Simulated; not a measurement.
**SiC: a trial structure relaxed**

Where does this trial cell of SiC go when cell and atoms are let free?

The COD entry's cell or inner coordinates are ideal or old and differ from later refinements, so a difference from it is no clean test against experiment.

Program: an electronic-structure code. Level of theory: DFT PBE, scalar-relativistic, plane waves, PAW. These are calculated values, not measurements.

**The experiment to reproduce.**

“On-Demand CMOS-Compatible Fabrication of Ultrathin Self-Aligned SiC Nanowire Arrays”, 2018, pmc:6267454 quotes, for a powder of SiC: lattice constant a 4.3589 Å.

The results are compared with them further down.

**1. The starting structure**

The structure is cubic, space group F-43m (No. 216). Conventional cell: a = 4.348 Å, b = 4.348 Å, c = 4.348 Å, α = 90.00°, β = 90.00°, γ = 90.00°. Si (site symmetry -43m) is surrounded by 4 C at 1.88 Å. C (site symmetry -43m) has 4 Si at 1.88 Å as nearest neighbours.

Structure file:

```
Si C
1.0
     0.00000    2.17400    2.17400
     2.17400    0.00000    2.17400
     2.17400    2.17400    0.00000
Si C
1 1
Direct
  0.00000 0.00000 0.00000
  0.25000 0.25000 0.25000
```

The start is a polymorph listed in a database, not an invented cell.

**2. Probe: one point on a coarse mesh**

Contents of input.yaml:

```yaml
crystal:
  lattice:
    - [0.0, 2.17400002, 2.17400002]
    - [2.17400002, 0.0, 2.17400002]
    - [2.17400002, 2.17400002, 0.0]
  atoms:
    - { symbol: Si, position: [0.0, 0.0, 0.0] }
    - { symbol: C, position: [0.25, 0.25, 0.25] }
basis:
  ecutwfc: 420
kpoints:
  mp_grid: { grid: [6, 6, 6] }
hamiltonian:
  xc: pbe
scf:
  occupations: { method: gaussian, width: 0.1 }
  lower_state_search: "off"
output:
  forces: true
  stress: true
  eigenvalues: true
```

On the command line:

```bash
$ dft run input.yaml --threads 1 --pin off --max-ram 2560MiB --backend cpu --events-out ev --progress --plain --runs-dir out
```

The program printed, shortened:

```text
Warning: RAYON_NUM_THREADS=1 ignored (pool sized by the plan → 1); use --threads N
[...]
Pseudopotentials: kind: paw
Pseudopotential: Si, paw, valence charge 4, recommended cutoff 420 eV (normal), Si.paw
Pseudopotential: C, paw, valence charge 4, recommended cutoff 420 eV (normal), C.paw
Functional definition: PBE
[...]
Crystal: 2 atoms, lattice volume = 20.550 Å³
Basis set: ecut = 420 eV, 411 PW (Γ), exchange–correlation on 48×48×48 points (8 copies of the dense FFT grid, shifted against one another)
Bands: 8, of which v1, the nominal top of the filled ones, is band 4 counted from 1 (3 counted from 0)
Symmetry: 24 space group operations
Space group: F-43m (ITA 216), of the structure as read, at distance tolerance 2.7e-5 Å
k-points: 16 of 216 (time reversal used)
[...]
SCF iter   1: F=—  HF=-887.142810 eV  |F-HF|=—  |Δ(HF+E_count)|=         —  Δρ=1.78e-3  dr2=5.71e-4  ethr=1.77e-3  ⟨swp⟩=5.2  Hψ=1023  notcnv=0
[...]
SCF iter   6: F=-887.142900 eV  HF=-887.142900 eV  |F-HF|=8.53e-12  |Δ(HF+E_count)|=   2.04e-9  Δρ=2.64e-7  dr2=8.41e-12  ethr=1.01e-11  ⟨swp⟩=1.1  Hψ=384  notcnv=0
[...]
SCF converged after 6 iterations
Free energy (F): -887.142900 eV
[...]
E sigma→0 (E₀):  -887.142900 eV
Fermi energy:    10.247713 eV
[...]
--- Forces (eV/Å), atoms counted from 1 ---
  atom   1  Si     0.00000000    -0.00000000     0.00000000
  atom   2  C     -0.00000000    -0.00000000     0.00000000
[...]
--- Stress (GPa, compression-positive) ---
        4.889477       0.000000       0.000000
        0.000000       4.889477       0.000000
        0.000000       0.000000       4.889477
  P = ⅓ Tr σ = 4.8895 GPa (48.895 kbar)
--- Band table (eV; the first three rows and the last of 16) ---
  k-point 0: bands = ["-5.8874", "9.5741", "9.5741", "9.5741", "15.8670", "16.9253", "16.9253", "16.9253"]
[...]
```

It took 0.56 s on 1 thread of AMD EPYC 7R43 (Zen 3), shared host; peak memory 0.31 GiB.

From the probe: pressure 4.9 GPa, largest force 0.00 eV/Å, gap on this mesh 1.35 eV. A guess like this is first relaxed loosely on the coarse mesh.

**3. Coarse relaxation**

input.yaml: that of step 2 with these lines changed.

```diff
@@ -21 +21,6 @@
   eigenvalues: true
+relax:
+  adjacent_minimum: "off"
+  f_tol: 0.04
+  max_steps: 70
+  cell: { stress_tol: 0.4 }
```

On the command line:

```bash
$ dft run input.yaml --threads 1 --pin off --max-ram 2560MiB --backend cpu --events-out ev --progress --plain --runs-dir out
```

The program printed:

```text
Warning: RAYON_NUM_THREADS=1 ignored (pool sized by the plan → 1); use --threads N
Engine: dft, x86_64-unknown-linux-gnu
[... 4 set-up lines as earlier in the session ...]
  parameter kappa = 0.804
  parameter beta = 0.06672455060314922
  exchange = pbe_x(kappa = kappa, mu = beta*pi^2/3)
  correlation = pbe_c(beta = beta)
Crystal: 2 atoms, lattice volume = 20.550 Å³
Basis set: ecut = 420 eV, 411 PW (Γ), exchange–correlation on 48×48×48 points (8 copies of the dense FFT grid, shifted against one another)
Bands: 8, of which v1, the nominal top of the filled ones, is band 4 counted from 1 (3 counted from 0)
[... 2 set-up lines as earlier in the session ...]
k-points: 16 of 216 (time reversal used)
Non-local potential: Si, projectors of the file, l = 0: 2, l = 1: 2, l = 2: 2
Non-local potential: C, projectors of the file, l = 0: 2, l = 1: 2, l = 2: 1
PAW form: soft (Blöchl's): semilocal exchange-correlation on the pseudo side does not see the compensation charge
PAW one-centre angular grid: Si, 110 points (default); XC on 64 Gauss nodes
PAW one-centre angular grid: C, 110 points (default); XC on 64 Gauss nodes
Initial density: superposition of atomic densities (neutral atoms: chi_scale 0, normalization atom), corrected by the library's trained network
Initial wavefunctions: pseudopotential atomic-orbital guess
Functional: x = pbe(κ = 0.804, μ = 0.2195149727645171), c = pbe(β = 0.06672455060314922)
SCF iter   1: F=—  HF=-887.142810 eV  |F-HF|=—  |Δ(HF+E_count)|=         —  Δρ=1.78e-3  dr2=5.71e-4  ethr=1.77e-3  ⟨swp⟩=5.2  Hψ=1023  notcnv=0
preconditioner: auto → none  [insulator: Δε(μ)=1.331 eV  Ē_g=14.102 eV  σ=0.100 eV  W_gap=1.00  n_scr=0 (ndim 8)  ℏωp=23.2 eV  f_vac=0.000  D(μ)=0.00/eV (n_scr^D=0)  ε∞_Penn≈3.7]
SCF iter   2: F=—  HF=-887.142857 eV  |F-HF|=—  |Δ(HF+E_count)|=   4.63e-5  Δρ=7.17e-4  dr2=5.90e-5  ethr=7.14e-6  ⟨swp⟩=2.1  Hψ=301  notcnv=0
SCF iter   3: F=—  HF=-887.142874 eV  |F-HF|=—  |Δ(HF+E_count)|=   1.76e-5  Δρ=3.40e-4  dr2=4.80e-6  ethr=7.38e-7  ⟨swp⟩=2.8  Hψ=196  notcnv=0
SCF iter   4: F=—  HF=-887.142900 eV  |F-HF|=—  |Δ(HF+E_count)|=   2.55e-5  Δρ=4.11e-5  dr2=3.42e-7  ethr=6.00e-8  ⟨swp⟩=2.0  Hψ=192  notcnv=0
iter 5 did not close the SCF: its close was put off for the readings that it lacked (scf_convergence_deferred on its scf_iter line)
SCF iter   5: F=-887.142900 eV  HF=-887.142900 eV  |F-HF|=1.79e-9  |Δ(HF+E_count)|=   3.64e-8  Δρ=3.01e-6  dr2=8.07e-10  ethr=4.28e-9  ⟨swp⟩=2.5  Hψ=188  notcnv=0
SCF iter   6: F=-887.142900 eV  HF=-887.142900 eV  |F-HF|=8.64e-12  |Δ(HF+E_count)|=   2.16e-9  Δρ=2.61e-7  dr2=8.24e-12  ethr=1.01e-11  ⟨swp⟩=1.1  Hψ=385  notcnv=0
SCF 1 converged in 6 iterations: F = -887.142900 eV  dr2 = 8.24e-12
relax step   1: F+E_penalty+E_count = -887.14289996 eV  Δ(F+E_penalty+E_count) = +0.000e0 eV  max|allowed force component| = 4.441e-16 eV/Å  Δτ_max = 0.0000 Å  P = +4.889 GPa  Ω = 20.550 Å³  (6 SCF iters, dr2 threshold 1.00e-7 eV, accepted)
Crystal: 2 atoms, lattice volume = 20.786 Å³
Initial density: handed on by an earlier stage of this run
Initial wavefunctions: those handed on with the density
iter 1 solved again at ethr=2.71e-5 eV; its pass at ethr=3.10e-3 eV (dr2=2.16e-3 eV) is discarded
SCF iter   1: F=—  HF=-887.148393 eV  |F-HF|=—  |Δ(HF+E_count)|=         —  Δρ=2.88e-3  dr2=2.13e-3  ethr=2.71e-5  ⟨swp⟩=1.0  Hψ=1023  notcnv=0
preconditioner: auto → none  [insulator: Δε(μ)=1.322 eV  Ē_g=13.990 eV  σ=0.100 eV  W_gap=1.00  n_scr=0 (ndim 8)  ℏωp=23.0 eV  f_vac=0.000  D(μ)=0.00/eV (n_scr^D=0)  ε∞_Penn≈3.7]
SCF iter   2: F=—  HF=-887.147765 eV  |F-HF|=—  |Δ(HF+E_count)|=   6.28e-4  Δρ=7.22e-4  dr2=9.12e-5  ethr=2.66e-5  ⟨swp⟩=2.4  Hψ=184  notcnv=0
SCF iter   3: F=—  HF=-887.147742 eV  |F-HF|=—  |Δ(HF+E_count)|=   2.31e-5  Δρ=2.18e-4  dr2=8.84e-6  ethr=1.14e-6  ⟨swp⟩=2.6  Hψ=186  notcnv=0
SCF iter   4: F=-887.147742 eV  HF=-887.147742 eV  |F-HF|=7.40e-8  |Δ(HF+E_count)|=   4.91e-7  Δρ=2.79e-5  dr2=1.06e-7  ethr=2.50e-9  ⟨swp⟩=3.6  Hψ=652  notcnv=0
SCF 2 converged in 4 iterations: F = -887.147742 eV  dr2 = 1.06e-7
relax step   2: F+E_penalty+E_count = -887.14774192 eV  Δ(F+E_penalty+E_count) = -4.842e-3 eV  max|allowed force component| = 6.476e-17 eV/Å  Δτ_max = 0.0000 Å  P = +2.264 GPa  Ω = 20.786 Å³  energy of the carried Pulay correction = -4.123e-4 eV  (4 SCF iters, dr2 threshold 2.00e-7 eV, accepted)
Crystal: 2 atoms, lattice volume = 20.994 Å³
iter 1 solved again at ethr=2.05e-5 eV; its pass at ethr=3.10e-3 eV (dr2=1.64e-3 eV) is discarded
SCF iter   1: F=—  HF=-887.149371 eV  |F-HF|=—  |Δ(HF+E_count)|=         —  Δρ=2.48e-3  dr2=1.61e-3  ethr=2.05e-5  ⟨swp⟩=1.0  Hψ=1015  notcnv=0
preconditioner: auto → none  [insulator: Δε(μ)=1.336 eV  Ē_g=13.901 eV  σ=0.100 eV  W_gap=1.00  n_scr=0 (ndim 8)  ℏωp=22.9 eV  f_vac=0.000  D(μ)=0.00/eV (n_scr^D=0)  ε∞_Penn≈3.7]
SCF iter   2: F=—  HF=-887.148900 eV  |F-HF|=—  |Δ(HF+E_count)|=   4.70e-4  Δρ=6.44e-4  dr2=7.32e-5  ethr=2.01e-5  ⟨swp⟩=2.4  Hψ=184  notcnv=0
SCF iter   3: F=—  HF=-887.148884 eV  |F-HF|=—  |Δ(HF+E_count)|=   1.66e-5  Δρ=1.96e-4  dr2=7.21e-6  ethr=9.15e-7  ⟨swp⟩=2.6  Hψ=186  notcnv=0
SCF iter   4: F=-887.148884 eV  HF=-887.148884 eV  |F-HF|=6.73e-8  |Δ(HF+E_count)|=   1.15e-7  Δρ=2.56e-5  dr2=8.94e-8  ethr=2.50e-9  ⟨swp⟩=3.5  Hψ=629  notcnv=0
SCF 3 converged in 4 iterations: F = -887.148884 eV  dr2 = 8.94e-8
relax step   3: F+E_penalty+E_count = -887.14888381 eV  Δ(F+E_penalty+E_count) = -1.142e-3 eV  max|allowed force component| = 1.480e-16 eV/Å  Δτ_max = 0.0000 Å  P = +0.066 GPa  Ω = 20.994 Å³  energy of the carried Pulay correction = -7.715e-4 eV  (4 SCF iters, dr2 threshold 2.00e-7 eV, accepted)
Initial wavefunctions: pseudopotential atomic-orbital guess (no wavefunctions were taken with the density)
iter 1 solved again at ethr=7.25e-8 eV; its pass at ethr=3.10e-3 eV (dr2=5.80e-6 eV) is discarded
SCF iter   1: F=—  HF=-887.149460 eV  |F-HF|=—  |Δ(HF+E_count)|=         —  Δρ=6.86e-5  dr2=2.23e-7  ethr=7.25e-8  ⟨swp⟩=3.0  Hψ=1393  notcnv=0
preconditioner: auto → none  [insulator: Δε(μ)=1.367 eV  Ē_g=13.911 eV  σ=0.100 eV  W_gap=1.00  n_scr=0 (ndim 8)  ℏωp=22.9 eV  f_vac=0.000  D(μ)=0.00/eV (n_scr^D=0)  ε∞_Penn≈3.7]
SCF iter   2: F=—  HF=-887.149465 eV  |F-HF|=—  |Δ(HF+E_count)|=   4.79e-6  Δρ=3.33e-5  dr2=5.52e-8  ethr=2.78e-9  ⟨swp⟩=2.1  Hψ=194  notcnv=0
SCF iter   3: F=—  HF=-887.149465 eV  |F-HF|=—  |Δ(HF+E_count)|=   1.48e-7  Δρ=7.82e-6  dr2=1.03e-8  ethr=6.90e-10  ⟨swp⟩=2.1  Hψ=192  notcnv=0
SCF iter   4: F=-887.149465 eV  HF=-887.149465 eV  |F-HF|=1.13e-10  |Δ(HF+E_count)|=  6.44e-10  Δρ=9.04e-7  dr2=5.79e-11  ethr=1.60e-11  ⟨swp⟩=2.8  Hψ=467  notcnv=0
SCF 4 converged in 4 iterations: F = -887.149465 eV  dr2 = 5.79e-11
relax step   4: F+E_penalty+E_count = -887.14946503 eV  Δ(F+E_penalty+E_count) = -5.812e-4 eV  max|allowed force component| = 1.503e-16 eV/Å  Δτ_max = 0.0000 Å  P = +0.123 GPa  Ω = 20.994 Å³  stress off target by 1.23e-1 GPa  SCF on the basis re-selected at this cell (its energy is not comparable with the rows above)  (4 SCF iters)
basis re-selected at this cell: Δ(F+E_penalty+E_count) = -5.812e-4 eV, ΔP = +0.057 GPa vs the last step (what re-selecting the basis moved, of the pressure what is left beyond the Pulay correction that the steps carried, after the strain that the cell walked since its last selection, with what the two solves' SCF thresholds leave and, on support functions, any second-order correction that the steps lacked; it is no measure of the basis error at this ecutwfc). This SCF's stress stands 1.23e-1 GPa from its target on what of the cell is left free (relax.cell.stress_tol is 4.00e-1 GPa) and its largest allowed force component is 1.50e-16 eV/Å (relax.f_tol is 4.00e-2 eV/Å): within both
SCF converged after 4 iterations
Free energy (F): -887.149465 eV
Harris-Foulkes:  -887.149465 eV  (|F-HF|=1.13e-10)
Internal energy: -887.149465 eV  (E = F + TS)
E sigma→0 (E₀):  -887.149465 eV
Fermi energy:    9.988956 eV
--- Per-component energies (eV) ---
  E_band       = 27.594721
  E_kinetic    = 135.011661
  E_local      = -105.364454  (includes V_loc(G=0)·N_el)
  E_nonlocal   = 51.650267
  E_hartree    = 32.244833
  E_xc         = -105.247827
  E_vxc        = -109.037993  (∫ρ·V_xc dr)
  E_paw        = -612.032392  (= ΣΔE_a)
  E_vpaw       = -9.154465  (= ΣTr[D̂ρ^β])
  E_aug_tail   = 0.000011  (compensation charges beyond the density's cutoff)
  E_ewald      = -283.411564
  E_smearing   = -0.000000  (= −TS)
  E_closure    = -0.000000  (closes the sum)
  Σ components = -887.149465   (vs F -887.149465, Δ=0.00e0)
--- Forces (eV/Å), atoms counted from 1 ---
  atom   1  Si     0.00000000    -0.00000000    -0.00000000
  atom   2  C     -0.00000000     0.00000000     0.00000000
  max |Σ_I F_I| component: 3.70e-17 eV/Å
--- Stress (GPa, compression-positive) ---
        0.122523      -0.000000      -0.000000
       -0.000000       0.122523      -0.000000
       -0.000000      -0.000000       0.122523
  P = ⅓ Tr σ = 0.1225 GPa (1.225 kbar)
--- Band table (eV; the first three rows and the last of 16) ---
  k-point 0: bands = ["-5.9882", "9.3057", "9.3057", "9.3057", "15.3493", "16.5091", "16.5091", "16.5091"]
  k-point 1: bands = ["-5.4550", "6.9429", "8.9766", "8.9766", "15.5055", "17.0243", "17.0243", "17.5139"]
  k-point 2: bands = ["-3.9475", "3.1726", "8.4640", "8.4640", "14.8533", "16.8706", "16.8706", "19.1052"]
  k-point 15: bands = ["-0.8713", "2.0444", "4.8491", "4.9723", "13.2794", "16.3101", "19.9989", "21.3613"]
--- Relaxed structure (3 steps of the walk, 3 accepted, 1 SCFs on fresh bases) ---
  F+E_penalty+E_count = -887.14946503 eV   max|allowed force component| = 1.503e-16 eV/Å   (the final SCF, on the basis selected at the relaxed cell)
  cell:  # Å, volume = 20.9940 Å³
    - [4.076297626316473e-34, 2.1895502366260993, 2.1895502366260993]
    - [2.1895502366260993, -3.311991821382135e-34, 2.1895502366260993]
    - [2.1895502366260993, 2.1895502366260993, 8.916901057567282e-34]
  atoms:
    - { symbol: Si, position: [-3.072939021680977e-34, 2.0393979693438314e-34, 3.8665509011541425e-34] }
    - { symbol: C, position: [0.25, 0.25, 0.25] }
```

Run time: 1.8 s. Hardware: 1 thread of AMD EPYC 7R43 (Zen 3), shared host; peak memory 0.32 GiB.

Step by step:

```
step  E - E(step 1) (eV/cell)  largest force component (eV/Å)  pressure (GPa)  volume (Å³)
   1                   0.0000                          0.0000            4.89        20.55
   2                  -0.0048                          0.0000            2.26        20.79
   3                  -0.0060                          0.0000            0.07        20.99
   4                  -0.0066                          0.0000            0.12        20.99
```

Step 1 is the start. Step 4 repeats the geometry before it on a plane-wave basis chosen anew for that cell, so its energy need not be comparable with the rows above.

Lengths and angles in the start's conventional setting:

|  | before | after | change |
| --- | --- | --- | --- |
| a (Å) | 4.348 | 4.379 | +0.7 % |
| b (Å) | 4.348 | 4.379 | +0.7 % |
| c (Å) | 4.348 | 4.379 | +0.7 % |
| volume (Å³/atom) | 10.27 | 10.50 | +2.2 % |
| shortest distance (Å) | 1.883 | 1.896 | +0.7 % |
| space group (0.01 Å) | F-43m | F-43m | same |

Forces and stress were held to the start's 24 operations: a distortion of lower symmetry was not tested.

**4. Full relaxation**

The end of the coarse run is made exact in the group found at a tolerance of 0.06 Å and reduced to its primitive cell.

Contents of input.yaml:

```yaml
crystal:
  lattice:
    - [0.0, 2.1895502366, 2.1895502366]
    - [2.1895502366, 0.0, 2.1895502366]
    - [2.1895502366, 2.1895502366, 0.0]
  atoms:
    - { symbol: Si, position: [0.0, 0.0, 0.0] }
    - { symbol: C, position: [0.75, 0.75, 0.75] }
basis:
  ecutwfc: 420
kpoints:
  mp_grid: { grid: [10, 10, 10] }
hamiltonian:
  xc: pbe
scf:
  occupations: { method: gaussian, width: 0.02 }
output:
  forces: true
  stress: true
  eigenvalues: true
  write_density: true
  write_potential: true
  elf: true
  volumetric_format: npy
relax:
  adjacent_minimum: "off"
  f_tol: 0.01
  max_steps: 80
  cell: { stress_tol: 0.05 }
```

On the command line:

```bash
$ dft run input.yaml --threads 1 --pin off --max-ram 2560MiB --backend cpu --events-out ev --progress --plain --runs-dir out
```

The program printed, shortened:

```text
Warning: RAYON_NUM_THREADS=1 ignored (pool sized by the plan → 1); use --threads N
[...]
[... 4 set-up lines as earlier in the session ...]
[...]
Crystal: 2 atoms, lattice volume = 20.994 Å³
Basis set: ecut = 420 eV, 411 PW (Γ), exchange–correlation on 48×48×48 points (8 copies of the dense FFT grid, shifted against one another)
Bands: 8, of which v1, the nominal top of the filled ones, is band 4 counted from 1 (3 counted from 0)
[... 1 set-up line as earlier in the session ...]
Space group: F-43m (ITA 216), of the structure as read, at distance tolerance 2.8e-5 Å
k-points: 47 of 1000 (time reversal used)
[...]
SCF iter   1: F=—  HF=-887.160137 eV  |F-HF|=—  |Δ(HF+E_count)|=         —  Δρ=2.39e-3  dr2=1.28e-3  ethr=1.77e-3  ⟨swp⟩=6.1  Hψ=3163  notcnv=0
[...]
  atom   2  C      0.00000000     0.00000000    -0.00000000
[...]
--- Stress (GPa, compression-positive) ---
        0.044794      -0.000000      -0.000000
       -0.000000       0.044794       0.000000
       -0.000000       0.000000       0.044794
  P = ⅓ Tr σ = 0.0448 GPa (0.448 kbar)
--- Band table (eV; the first three rows and the last of 47) ---
  k-point 0: bands = ["-5.9934", "9.2954", "9.2954", "9.2954", "15.3375", "16.5035", "16.5035", "16.5035"]
[...]
--- Relaxed structure (2 steps of the walk, 2 accepted, 1 SCFs on fresh bases) ---
  F+E_penalty+E_count = -887.16013893 eV   max|allowed force component| = 6.245e-17 eV/Å   (the final SCF, on the basis selected at the relaxed cell)
  cell:  # Å, volume = 20.9989 Å³
    - [-2.1655331139806256e-34, 2.189720188796044, 2.189720188796044]
    - [2.189720188796044, 2.764239327845857e-33, 2.189720188796044]
    - [2.189720188796044, 2.189720188796044, 2.751500897763618e-33]
  atoms:
    - { symbol: Si, position: [4.306378479827679e-34, -3.46342779866992e-34, -5.918979782912087e-34] }
    - { symbol: C, position: [0.7500000000000001, 0.7500000000000001, 0.7500000000000001] }
```

Run time: 3 s. Hardware: 1 thread of AMD EPYC 7R43 (Zen 3), shared host; peak memory 0.35 GiB.

Relaxation path:

```csv
step,E - E(step 1) (eV/cell),largest force component (eV/Å),pressure (GPa),volume (Å³)
1,0.0000,0.0000,0.09,20.99
2,0.0000,0.0000,0.04,21.00
3,0.0000,0.0000,0.04,21.00
```

Step 1 is the start. Step 3 repeats the geometry before it on a plane-wave basis chosen anew for that cell, so its energy need not be comparable with the rows above.

Lengths and angles in the start's conventional setting:

|  | before | after | change |
| --- | --- | --- | --- |
| a (Å) | 4.379 | 4.379 | 0.0 % |
| b (Å) | 4.379 | 4.379 | 0.0 % |
| c (Å) | 4.379 | 4.379 | 0.0 % |
| volume (Å³/atom) | 10.50 | 10.50 | 0.0 % |
| shortest distance (Å) | 1.896 | 1.896 | 0.0 % |
| space group (0.01 Å) | F-43m | F-43m | same |

The run keeps the 24 symmetry operations of the start, so it could not have lowered the symmetry.

The maps below are laid out on this run's own conventional cell (a, b, c = 4.379, 4.379, 4.379 Å).

Density in a lattice plane of the grid's cell (edges 4.38 and 4.38 Å, at 0.000 of the third edge), which holds Si.

Values in e/Å³, 12 rows by 12 columns:
```
0.17 0.30 0.40 0.28 0.16 0.09 0.07 0.09 0.16 0.28 0.40 0.30
0.34 0.40 0.41 0.33 0.23 0.16 0.13 0.16 0.23 0.33 0.41 0.40
0.26 0.28 0.33 0.35 0.33 0.28 0.26 0.28 0.33 0.35 0.33 0.28
0.13 0.16 0.23 0.33 0.41 0.40 0.34 0.40 0.41 0.33 0.23 0.16
0.07 0.09 0.16 0.28 0.40 0.30 0.17 0.30 0.40 0.28 0.16 0.09
0.05 0.07 0.13 0.26 0.34 0.17 0.05 0.17 0.34 0.26 0.13 0.07
0.07 0.09 0.16 0.28 0.40 0.30 0.17 0.30 0.40 0.28 0.16 0.09
0.13 0.16 0.23 0.33 0.41 0.40 0.34 0.40 0.41 0.33 0.23 0.16
0.26 0.28 0.33 0.35 0.33 0.28 0.26 0.28 0.33 0.35 0.33 0.28
0.34 0.40 0.41 0.33 0.23 0.16 0.13 0.16 0.23 0.33 0.41 0.40
0.17 0.30 0.40 0.28 0.16 0.09 0.07 0.09 0.16 0.28 0.40 0.30
0.05 0.17 0.34 0.26 0.13 0.07 0.05 0.07 0.13 0.26 0.34 0.17
```
Columns run along the first of these edges and rows up along the second, over one cell in 12 and 12 even steps from the bottom left corner. Atoms in the plane (fractional): Si at (0.00, 0.00), Si at (0.50, 0.50).

ELF in the same plane.

Values, 12 rows by 12 columns:
```
0.17 0.32 0.57 0.46 0.21 0.07 0.03 0.07 0.21 0.47 0.57 0.32
0.33 0.57 0.72 0.61 0.40 0.21 0.13 0.21 0.40 0.61 0.72 0.57
0.33 0.47 0.61 0.63 0.61 0.46 0.33 0.46 0.61 0.63 0.61 0.47
0.13 0.21 0.40 0.61 0.72 0.57 0.34 0.57 0.72 0.61 0.40 0.21
0.03 0.07 0.21 0.47 0.57 0.32 0.18 0.32 0.57 0.46 0.21 0.07
0.02 0.03 0.13 0.33 0.33 0.17 0.51 0.18 0.34 0.33 0.13 0.03
0.03 0.07 0.21 0.47 0.57 0.32 0.17 0.32 0.57 0.46 0.21 0.07
0.13 0.21 0.40 0.61 0.72 0.57 0.33 0.57 0.72 0.61 0.40 0.21
0.33 0.46 0.61 0.63 0.61 0.47 0.33 0.47 0.61 0.63 0.61 0.46
0.34 0.57 0.72 0.61 0.40 0.21 0.13 0.21 0.40 0.61 0.72 0.57
0.18 0.32 0.57 0.46 0.21 0.07 0.03 0.07 0.21 0.47 0.57 0.32
0.51 0.18 0.34 0.33 0.13 0.03 0.02 0.03 0.13 0.33 0.33 0.17
```
Columns run along the first of these edges and rows up along the second, over one cell in 12 and 12 even steps from the bottom left corner. Atoms in the plane (fractional): Si at (0.00, 0.00), Si at (0.50, 0.50).

Both are smooth fields of the valence electrons: close to the nuclei they are not physical.

Outside the cores ELF peaks at 0.93 on the C–Si line, 0.9 Å from C.

**5. What came out**

| quantity | value |
| --- | --- |
| symmetry at the end (tolerance 0.02 Å) | space group F-43m (No. 216) |
| conventional cell | a = 4.379 Å, b = 4.379 Å, c = 4.379 Å, α = 90.00°, β = 90.00°, γ = 90.00° |
| volume | 10.50 Å³/atom |
| energy over the elements | -0.20 eV/atom |
| gap on the mesh | 1.37 eV |

What this shows: The space group F-43m (No. 216) is kept, and the volume per atom grows by 2.2 % from the first guess. A negative formation energy is needed for stability but isn't enough; other structures and compounds were not set against it here. No finished test with a distortion of lower symmetry is shown, so the end may be a saddle point. Against the measured lattice constant a of SiC, 4.3589 Å (powder; quoted in “On-Demand CMOS-Compatible Fabrication of Ultrathin Self-Aligned SiC Nanowire Arrays”, 2018, pmc:6267454), the calculated 4.379 Å is off by +0.5 %. That is the cell relaxed with PBE. The calculation is for a static lattice.
